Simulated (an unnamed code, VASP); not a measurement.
## One calculation of YbH3, two programs

```
CELL_PARAMETERS angstrom
0.00000 2.60497 2.60497
2.60497 0.00000 2.60497
2.60497 2.60497 0.00000
ATOMIC_POSITIONS crystal
Yb 0.00000 0.00000 0.00000
H 0.50000 0.50000 0.50000
H 0.25000 0.25000 0.25000
H 0.75000 0.75000 0.75000
```

The cell comes from a database or a generator and needn't be the stable form of this composition.

Alike in both runs: task single point; functional PBEsol; k mesh 9 × 9 × 9; occupations gaussian, width 0.1 eV; collinear spin, ferromagnetic start.

|  | VASP | unnamed code |
| --- | --- | --- |
| version | VASP 6.6.1 | unnamed code |
| potentials or method | VASP PAW PBE potentials, release 64 (Yb, H) | unnamed-code PAW |
| plane-wave cutoff (eV) | 520 | 420 |
| valence electrons in the cell | 27 | 27 |

```csv
,VASP,unnamed code,unnamed code less VASP
gap on the k mesh at the Fermi level (eV),none,none,-
pressure (GPa),-9.0,-8.9,+0.06
net moment per atom (μB),0.00,0.00,0.000
```

A gap of «none» marks a metal or a gap that the smearing closes.

Caveats: spin-orbit coupling is left out, which moves the levels of the heavy elements; without U or exact exchange the f levels are misplaced, which can close gaps and shift moments and volumes; the PAW data sets were made with another functional, which shifts forces and pressure a little (VASP); the PAW data sets come from PBE, with cores solved anew for the run's functional, which leaves a small shift of forces and pressure (unnamed code); the starting moments weren't kept (unnamed code). The state reached can hang on the start; a lower one may exist.

Cost of the runs:

- unnamed code: 6 s of wall time on 1 thread of an Intel Xeon at 2.3 GHz, started by `dft run input.yaml --threads 1 --pin off --max-ram 3584MiB --backend cpu --events-out ev --progress --plain --runs-dir out`.

Each time is that of a single run on a shared host, so it is rough. A run may also have computed things that aren't shown. The unnamed code was a development build.
